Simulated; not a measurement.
Compressing RbNbO₃: a fit and a missing row

RbNbO₃, Pm-3m, a = 4.040 Å. The structure is a Materials Project entry; whether it is the stable form wasn't checked. The program: r2SCAN, PAW, 500 eV, Γ-centred 8×8×8 mesh on 5 atoms, Gaussian smearing 0.02 eV; no spin polarisation. Symmetry fixes shape and atoms, so the cell is only scaled; pressure is positive in compression.

| V (Å³/atom) | P (GPa) |
| --- | --- |
| 12.400 | ? |
| 12.795 | 6.24 |
| 13.191 | 0.01 |
| 13.587 | -5.28 |
| 13.983 | -9.75 |

Problem. Take V0 = 13.191 Å³/atom, count pressures from its P0 = 0.01 GPa, fit the third-order Birch–Murnaghan form to the other rows, and predict the missing pressure.

Solution. With the Eulerian strain f = ½[(V0/V)^(2/3) − 1] and y = (P − P0)/[3f(1 + 2f)^(5/2)], the form is the line y = B0 + 1.5 B0 (B0′ − 4) f. Rows (f, y): 0.01026, 192.4; -0.00976, 189.8; -0.01906, 188.1. Means f = -0.006187, y = 190.10; Σ(Δf)² = 0.0004490, ΣΔfΔy = 0.06465; the slope is their ratio. y = 191.0 + 144.0 f GPa, so B0 = 191.0 GPa and B0′ = 4 + 2 × (144.0)/(3 × 191.0) = 4.50. At V = 12.400, f = 0.02104, y = 194.03 and P = 13.59 GPa. The run gave 13.59 GPa, the same to the digits shown. The form still works here, 33 % of the fitted range beyond its end.

Symmetry holds off the tilts and polar distortions that many cubic perovskites undergo.

Wall time of the runs with 5 atoms in the input, where recorded: r2SCAN single point (4 runs), 7.7 to 8.7 s each; r2SCAN cell relaxation, 39 s. They ran on one thread (processor not recorded). Each time covers all that its run computed. The program was a development build.
